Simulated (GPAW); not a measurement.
WC:

```xyz
2
Lattice="0.0000 2.1927 2.1927 2.1927 0.0000 2.1927 2.1927 2.1927 0.0000" Properties=species:S:1:pos:R:3 pbc="T T T"
W     0.0000    0.0000    0.0000
C     2.1927    2.1927    2.1927
```

Measurements of this composition are mostly on another form, of space group No. 187.

* Program: GPAW 26.7.0
* Task: relaxation of cell and atoms
* Functional: RPBE
* Dispersion: D4
* Potentials or basis: the program's PAW data sets (release 1.2.1) made for this functional
* Cutoff: 800 eV
* Basis: pw
* k mesh: 10 × 10 × 10
* Occupations: fermi-dirac, width 0.05 eV
* Spin: no spin polarisation

At the start: pressure -10.9 GPa; volume 10.54 Å³/atom.

Q: Where does the relaxation end?

A: Over 3 steps the energy falls by 11.1 meV/atom and the volume is 10.22 Å³/atom (-3.0 %); space group Fm-3m (No. 225, to 0.05 Å).

The path:
| step | energy change (eV) | largest force (eV/Å) | pressure (GPa) | volume (Å³) |
| --- | --- | --- | --- | --- |
| 1 | 0.0000 | 0.0000 | -10.92 | 21.08 |
| 2 | -0.0162 | 0.0000 | -5.51 | 20.76 |
| 3 | -0.0222 | 0.0000 | 0.21 | 20.45 |

Final structure:
```
W C
1.0
     0.00000    2.17043    2.17043
     2.17043    0.00000    2.17043
     2.17043    2.17043    0.00000
W C
1 1
Cartesian
  0.0000 0.0000 0.0000
  2.1704 2.1704 2.1704
```

Caveat: the real-space grid changes only in steps as the cell moves; pairwise dispersion overbinds metals, which lowers pressure and volume.

The RPBE+D4 cell relaxation behind this (2 atoms in its input) took 2.2 min on one thread of Arm Neoverse V1. The host was shared, so the time is rough.
